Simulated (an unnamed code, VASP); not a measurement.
# Cross-check of ZnO (P6_3mc) between VASP and the unnamed code, part 2 of 2

One calculation is typed for both programs; each brings its own data sets. How far apart do they land? The cell is taken from a series of runs on this material, whose earlier steps may have relaxed, scaled, displaced or heated it; both programs get it as it stands.

VASP 6.6.1 and the unnamed code.

So far: The structure; the unnamed code: single point, PBE.

### Step 3. VASP: single point, PBE

Level of this step: PBE; plane waves and PAW (Zn, O) (VASP).

The same cell, functional and mesh now go to VASP, with its own data sets.

Lines of VASP's logs that name or quote its potential files are left out.

The input, INCAR:

```
SYSTEM = ZnO
PREC = Accurate
ENCUT = 520
EDIFF = 1E-06
NELM = 120
ISMEAR = 0
SIGMA = 0.01
LREAL = .FALSE.
ALGO = Normal
GGA = PE
NBANDS = 24
LORBIT = 11
LWAVE = .FALSE.
LCHARG = .FALSE.
ISIF = 2
ISYM = 2
LASPH = .TRUE.
GGA_COMPAT = .FALSE.
EFERMI = MIDGAP
KPAR = 8
```

The input, POSCAR:

```
ZnO
1.0
    3.2795199733      0.0000000000      0.0000000000
   -1.6397599867      2.8401476100      0.0000000000
    0.0000000000      0.0000000000      5.2932510450
Zn O
2 2
Direct
    0.3333333334      0.6666666668      0.4999671030
    0.6666666668      0.3333333334      0.9999671030
    0.6666666668      0.3333333334      0.3790428970
    0.3333333334      0.6666666668      0.8790428970
```

The input, KPOINTS:

```
Points of the shifted mesh
144
Reciprocal
 0.0833333333  0.0833333333  0.1250000000 1
 0.0833333333  0.0833333333  0.3750000000 1
 0.0833333333  0.0833333333  0.6250000000 1
 0.0833333333  0.0833333333  0.8750000000 1
 0.0833333333  0.2500000000  0.1250000000 1
 0.0833333333  0.2500000000  0.3750000000 1
 0.0833333333  0.2500000000  0.6250000000 1
 0.0833333333  0.2500000000  0.8750000000 1
 0.0833333333  0.4166666667  0.1250000000 1
 0.0833333333  0.4166666667  0.3750000000 1
 0.0833333333  0.4166666667  0.6250000000 1
 0.0833333333  0.4166666667  0.8750000000 1
 0.0833333333  0.5833333333  0.1250000000 1
 0.0833333333  0.5833333333  0.3750000000 1
 0.0833333333  0.5833333333  0.6250000000 1
 0.0833333333  0.5833333333  0.8750000000 1
 0.0833333333  0.7500000000  0.1250000000 1
 0.0833333333  0.7500000000  0.3750000000 1
 0.0833333333  0.7500000000  0.6250000000 1
 0.0833333333  0.7500000000  0.8750000000 1
 0.0833333333  0.9166666667  0.1250000000 1
 0.0833333333  0.9166666667  0.3750000000 1
 0.0833333333  0.9166666667  0.6250000000 1
 0.0833333333  0.9166666667  0.8750000000 1
 0.2500000000  0.0833333333  0.1250000000 1
 0.2500000000  0.0833333333  0.3750000000 1
 0.2500000000  0.0833333333  0.6250000000 1
 0.2500000000  0.0833333333  0.8750000000 1
 0.2500000000  0.2500000000  0.1250000000 1
 0.2500000000  0.2500000000  0.3750000000 1
 0.2500000000  0.2500000000  0.6250000000 1
 0.2500000000  0.2500000000  0.8750000000 1
 0.2500000000  0.4166666667  0.1250000000 1
 0.2500000000  0.4166666667  0.3750000000 1
 0.2500000000  0.4166666667  0.6250000000 1
 0.2500000000  0.4166666667  0.8750000000 1
 0.2500000000  0.5833333333  0.1250000000 1
 0.2500000000  0.5833333333  0.3750000000 1
 0.2500000000  0.5833333333  0.6250000000 1
 0.2500000000  0.5833333333  0.8750000000 1
 0.2500000000  0.7500000000  0.1250000000 1
 0.2500000000  0.7500000000  0.3750000000 1
 0.2500000000  0.7500000000  0.6250000000 1
 0.2500000000  0.7500000000  0.8750000000 1
 0.2500000000  0.9166666667  0.1250000000 1
 0.2500000000  0.9166666667  0.3750000000 1
 0.2500000000  0.9166666667  0.6250000000 1
 0.2500000000  0.9166666667  0.8750000000 1
 0.4166666667  0.0833333333  0.1250000000 1
 0.4166666667  0.0833333333  0.3750000000 1
 0.4166666667  0.0833333333  0.6250000000 1
 0.4166666667  0.0833333333  0.8750000000 1
 0.4166666667  0.2500000000  0.1250000000 1
 0.4166666667  0.2500000000  0.3750000000 1
 0.4166666667  0.2500000000  0.6250000000 1
 0.4166666667  0.2500000000  0.8750000000 1
 0.4166666667  0.4166666667  0.1250000000 1
 0.4166666667  0.4166666667  0.3750000000 1
 0.4166666667  0.4166666667  0.6250000000 1
 0.4166666667  0.4166666667  0.8750000000 1
 0.4166666667  0.5833333333  0.1250000000 1
 0.4166666667  0.5833333333  0.3750000000 1
 0.4166666667  0.5833333333  0.6250000000 1
 0.4166666667  0.5833333333  0.8750000000 1
 0.4166666667  0.7500000000  0.1250000000 1
 0.4166666667  0.7500000000  0.3750000000 1
 0.4166666667  0.7500000000  0.6250000000 1
 0.4166666667  0.7500000000  0.8750000000 1
 0.4166666667  0.9166666667  0.1250000000 1
 0.4166666667  0.9166666667  0.3750000000 1
 0.4166666667  0.9166666667  0.6250000000 1
 0.4166666667  0.9166666667  0.8750000000 1
 0.5833333333  0.0833333333  0.1250000000 1
 0.5833333333  0.0833333333  0.3750000000 1
 0.5833333333  0.0833333333  0.6250000000 1
 0.5833333333  0.0833333333  0.8750000000 1
 0.5833333333  0.2500000000  0.1250000000 1
 0.5833333333  0.2500000000  0.3750000000 1
 0.5833333333  0.2500000000  0.6250000000 1
 0.5833333333  0.2500000000  0.8750000000 1
 0.5833333333  0.4166666667  0.1250000000 1
 0.5833333333  0.4166666667  0.3750000000 1
 0.5833333333  0.4166666667  0.6250000000 1
 0.5833333333  0.4166666667  0.8750000000 1
 0.5833333333  0.5833333333  0.1250000000 1
 0.5833333333  0.5833333333  0.3750000000 1
 0.5833333333  0.5833333333  0.6250000000 1
 0.5833333333  0.5833333333  0.8750000000 1
 0.5833333333  0.7500000000  0.1250000000 1
 0.5833333333  0.7500000000  0.3750000000 1
 0.5833333333  0.7500000000  0.6250000000 1
 0.5833333333  0.7500000000  0.8750000000 1
 0.5833333333  0.9166666667  0.1250000000 1
 0.5833333333  0.9166666667  0.3750000000 1
 0.5833333333  0.9166666667  0.6250000000 1
 0.5833333333  0.9166666667  0.8750000000 1
 0.7500000000  0.0833333333  0.1250000000 1
 0.7500000000  0.0833333333  0.3750000000 1
 0.7500000000  0.0833333333  0.6250000000 1
 0.7500000000  0.0833333333  0.8750000000 1
 0.7500000000  0.2500000000  0.1250000000 1
 0.7500000000  0.2500000000  0.3750000000 1
 0.7500000000  0.2500000000  0.6250000000 1
 0.7500000000  0.2500000000  0.8750000000 1
 0.7500000000  0.4166666667  0.1250000000 1
 0.7500000000  0.4166666667  0.3750000000 1
 0.7500000000  0.4166666667  0.6250000000 1
 0.7500000000  0.4166666667  0.8750000000 1
 0.7500000000  0.5833333333  0.1250000000 1
 0.7500000000  0.5833333333  0.3750000000 1
 0.7500000000  0.5833333333  0.6250000000 1
 0.7500000000  0.5833333333  0.8750000000 1
 0.7500000000  0.7500000000  0.1250000000 1
 0.7500000000  0.7500000000  0.3750000000 1
 0.7500000000  0.7500000000  0.6250000000 1
 0.7500000000  0.7500000000  0.8750000000 1
 0.7500000000  0.9166666667  0.1250000000 1
 0.7500000000  0.9166666667  0.3750000000 1
 0.7500000000  0.9166666667  0.6250000000 1
 0.7500000000  0.9166666667  0.8750000000 1
 0.9166666667  0.0833333333  0.1250000000 1
 0.9166666667  0.0833333333  0.3750000000 1
 0.9166666667  0.0833333333  0.6250000000 1
 0.9166666667  0.0833333333  0.8750000000 1
 0.9166666667  0.2500000000  0.1250000000 1
 0.9166666667  0.2500000000  0.3750000000 1
 0.9166666667  0.2500000000  0.6250000000 1
 0.9166666667  0.2500000000  0.8750000000 1
 0.9166666667  0.4166666667  0.1250000000 1
 0.9166666667  0.4166666667  0.3750000000 1
 0.9166666667  0.4166666667  0.6250000000 1
 0.9166666667  0.4166666667  0.8750000000 1
 0.9166666667  0.5833333333  0.1250000000 1
 0.9166666667  0.5833333333  0.3750000000 1
 0.9166666667  0.5833333333  0.6250000000 1
 0.9166666667  0.5833333333  0.8750000000 1
 0.9166666667  0.7500000000  0.1250000000 1
 0.9166666667  0.7500000000  0.3750000000 1
 0.9166666667  0.7500000000  0.6250000000 1
 0.9166666667  0.7500000000  0.8750000000 1
 0.9166666667  0.9166666667  0.1250000000 1
 0.9166666667  0.9166666667  0.3750000000 1
 0.9166666667  0.9166666667  0.6250000000 1
 0.9166666667  0.9166666667  0.8750000000 1
```

Potentials, in the order of the species: Zn and O (PBE family, release 64).

On the command line:

```console
> mpirun -np 8 vasp_std
```

Numbers of over 12 decimals in the logs are rounded to 6 here.

What it wrote:

```text
[banner, memory and clock lines left out]
running    8 mpi-ranks, on    1 nodes
 distrk:  each k-point on    1 cores,    8 groups
 distr:  one band on    1 cores,    1 groups

 POSCAR found type information on POSCAR ZnO
 POSCAR found :  2 types and       4 ions
|                                                                             |
|           W    W    AA    RRRRR   N    N  II  N    N   GGGG   !!!           |
|           W    W   A  A   R    R  NN   N  II  NN   N  G    G  !!!           |
|           W    W  A    A  R    R  N N  N  II  N N  N  G       !!!           |
|           W WW W  AAAAAA  RRRRR   N  N N  II  N  N N  G  GGG   !            |
|           WW  WW  A    A  R   R   N   NN  II  N   NN  G    G                |
|           W    W  A    A  R    R  N    N  II  N    N   GGGG   !!!           |
|                                                                             |
|     For optimal performance we recommend to set                             |
|       NCORE = 2 up to number-of-cores-per-socket                            |
|     NCORE specifies how many cores store one orbital (NPAR=cpu/NCORE).      |
|     This setting can greatly improve the performance of VASP for DFT.       |
|     The default, NCORE=1 might be grossly inefficient on modern             |
|     multi-core architectures or massively parallel machines. Do your        |
|     Unfortunately you need to use the default for GW and RPA                |
|     calculations (for HF NCORE is supported but not extensively tested      |
|     yet).                                                                   |
|                                                                             |

 LDA part: xc-table for (Slater+PW92), standard interpolation
 POSCAR, INCAR and KPOINTS ok, starting setup
 FFT: planning ... GRIDC
 FFT: planning ... GRID_SOFT
 FFT: planning ... GRID
 WAVECAR not read
 entering main loop
       N       E                     dE             d eps       ncg     rms          rms(c)
DAV:   1     0.285284088560E+03    0.28528E+03   -0.18621E+04  6960   0.216E+03
DAV:   2     0.667271053057E+01   -0.27861E+03   -0.26410E+03  7696   0.422E+02
DAV:   3    -0.206794577097E+02   -0.27352E+02   -0.27153E+02  7736   0.139E+02
DAV:   4    -0.211024708662E+02   -0.42301E+00   -0.42279E+00  8024   0.184E+01
DAV:   5    -0.211051091853E+02   -0.26383E-02   -0.26383E-02  7896   0.137E+00    0.141E+01
DAV:   6    -0.177232086736E+02    0.33819E+01   -0.92233E+00 11896   0.678E+01    0.852E+00
DAV:   7    -0.178976626890E+02   -0.17445E+00   -0.27269E+00  7168   0.184E+01    0.510E+00
DAV:   8    -0.179119888186E+02   -0.14326E-01   -0.63689E-01  9888   0.785E+00    0.167E+00
DAV:   9    -0.178587786485E+02    0.53210E-01   -0.13187E-01 10536   0.690E+00    0.319E-01
DAV:  10    -0.178615890655E+02   -0.28104E-02   -0.42835E-02  7000   0.148E+00    0.137E-01
DAV:  11    -0.178616153877E+02   -0.26322E-04   -0.73834E-04  8288   0.297E-01    0.352E-02
DAV:  12    -0.178616437874E+02   -0.28400E-04   -0.10683E-04  8472   0.288E-01    0.210E-02
DAV:  13    -0.178616554202E+02   -0.11633E-04   -0.26545E-05  9040   0.111E-01    0.231E-02
DAV:  14    -0.178616481444E+02    0.72757E-05   -0.19452E-05  9080   0.466E-02    0.347E-03
DAV:  15    -0.178616482322E+02   -0.87774E-07   -0.41851E-06  7592   0.177E-02
   1 F= -.17861648E+02 E0= -.17861648E+02  d E =0.000000E+00
```

OUTCAR, selected parts (step 3):

```text
ion  position               nearest neighbor table
   1  0.333  0.667  0.500-   3 2.00   3 2.00   3 2.00   4 2.01
   2  0.667  0.333  1.000-   4 2.00   4 2.00   4 2.00   3 2.01
   3  0.667  0.333  0.379-   1 2.00   1 2.00   1 2.00   2 2.01
   4  0.333  0.667  0.879-   2 2.00   2 2.00   2 2.00   1 2.01

  LATTYP: Found a hexagonal cell.
 ALAT       =     3.2795199733
 C/A-ratio  =     1.6140322633

 Subroutine GETGRP returns: Found 12 space group operations
 (whereof  6 operations were pure point group operations)

The static configuration has the point symmetry C_3v.
 The point group associated with its full space group is C_6v.

   k-points           NKPTS =    144   k-points in BZ     NKDIM =    144   number of bands    NBANDS=     24

   dimension x,y,z NGX =    24 NGY =   24 NGZ =   40
   dimension x,y,z NGXF=    48 NGYF=   48 NGZF=   80

   ENCUT  =  520.0 eV  38.22 Ry    6.18 a.u.   6.10  6.10  9.84*2*pi/ulx,y,z

   NELECT =      36.0000    total number of electrons

 k-points in reciprocal lattice and weights: Points of the shifted mesh
   0.08333333  0.08333333  0.12500000       0.007
   0.08333333  0.08333333  0.37500000       0.007
   0.08333333  0.08333333  0.62500000       0.007
   0.08333333  0.08333333  0.87500000       0.007
   0.08333333  0.25000000  0.12500000       0.007
   0.08333333  0.25000000  0.37500000       0.007
   0.08333333  0.25000000  0.62500000       0.007
   0.08333333  0.25000000  0.87500000       0.007
   0.08333333  0.41666667  0.12500000       0.007
[...]
0.91666667  0.91666667  0.62500000       0.007
   0.91666667  0.91666667  0.87500000       0.007

 average (electrostatic) potential at core
       1 -36.0719       2 -36.0719       3 -73.3436       4 -73.3436

 E-fermi :   1.6365

 k-point     1 :       0.0833    0.0833    0.1250
  band No.  band energies     occupation
    ...
     14      -0.4576      2.00000
     15      -0.3119      2.00000
     16       0.0006      2.00000
     17       0.6442      2.00000
     18       0.7052      2.00000
     19       3.0276      0.00000
     20       6.5980      0.00000
     21       9.1008      0.00000
     22      12.0225      0.00000
     23      13.3438      0.00000
    ...

 k-point     2 :       0.0833    0.0833    0.3750
  band No.  band energies     occupation
    ...
     14      -0.9024      2.00000
     15      -0.1705      2.00000
     16       0.1351      2.00000
     17       0.3063      2.00000
     18       0.4731      2.00000
     19       4.1297      0.00000
     20       5.5343      0.00000
     21       9.9972      0.00000
     22      11.5583      0.00000
     23      12.6929      0.00000
    ...

 k-point     3 :       0.0833    0.0833    0.6250
  band No.  band energies     occupation
    ...
     14      -0.9024      2.00000
     15      -0.1705      2.00000
     16       0.1351      2.00000
     17       0.3063      2.00000
     18       0.4731      2.00000
     19       4.1297      0.00000
     20       5.5343      0.00000
     21       9.9972      0.00000
     22      11.5583      0.00000
     23      12.6929      0.00000
    ...

  Total        0.2870858      0.2870858      0.2946699     -0.0000000     -0.0000000      0.0000000
  in kB        9.3292900      9.3292900      9.5757486     -0.0000000     -0.0000000      0.0000000
  external PRESSURE =       9.4114428 kB  Pullay stress =       0.0000000 kB

  energy-cutoff  :      520.00
  volume of cell :       49.30
      direct lattice vectors                 reciprocal lattice vectors
     3.279519973  0.000000000  0.000000000     0.304922674  0.176047188  0.000000000
    -1.639759987  2.840147610  0.000000000     0.000000000  0.352094376  0.000000000
     0.000000000  0.000000000  5.293251045     0.000000000  0.000000000  0.188919813

 POSITION                                       TOTAL-FORCE (eV/Angst)
 -----------------------------------------------------------------------------------
     -0.00000      1.89343      2.64645        -0.000000     -0.000000      0.000504
      1.63976      0.94672      5.29308        -0.000000      0.000000      0.000504
      1.63976      0.94672      2.00637        -0.000000     -0.000000     -0.000504
     -0.00000      1.89343      4.65299         0.000000      0.000000     -0.000504
 -----------------------------------------------------------------------------------
    total drift:                               -0.000001     -0.000002     -0.001064

  FREE ENERGIE OF THE ION-ELECTRON SYSTEM (eV)
  ---------------------------------------------------
  free  energy   TOTEN  =       -17.8616482322 eV

  energy  without entropy=      -17.8616482322  energy(sigma->0) =      -17.86164823

 total charge
# of ion       s       p       d       tot
------------------------------------------
    1        0.448   0.458   9.892  10.799
    2        0.448   0.458   9.892  10.799
    3        1.550   3.439   0.000   4.989
    4        1.550   3.439   0.000   4.989
--------------------------------------------------
tot          3.997   7.795  19.784  31.576

[... 3 further parts left out ...]
```

The run ends at a pressure of 0.94 GPa, with forces up to 5.0e-4 eV/Å.

### Step 4. Side by side

Known differences besides the potentials themselves: fixed occupations in the unnamed code, narrow Gaussian smearing in VASP; the cutoff is 420 eV in the unnamed code and 520 eV in VASP. Total energies have different zeros and are not compared.

The two programs side by side:

| quantity | unnamed code | VASP | difference |
| --- | --- | --- | --- |
| gap on the k mesh (eV) | 1.649 | 1.639 | +0.010 |

A gap on the mesh is an upper bound, since the band edges may lie between its points.

### Step 5. What came out

| Item | Value |
| --- | --- |
| difference in gap on the k mesh (single point, PBE) | 0.010 eV |

What this shows: The difference in gap on the k mesh is 0.010 eV (single point, PBE), within the 0.08 eV picked in this series as the mark of a large difference. Such differences can come from data sets, numerical settings and the points named under the comparisons, not from the functional's error against experiment.

[Lines on the potential files, build, host, timing and source positions are cut from VASP's logs without a mark.]

[Logs are printed without paths, hosts, clocks, repeated set-up lines and the standing remarks that a program may print on its own settings, such as how far it seeks lower states.]

[Hosts, paths, dates, database ids (printed as entryN), source tags and the programs' standing remarks are cut or masked in the printed files.]

[VASP runs that did not converge can be left out without a line of their own.]
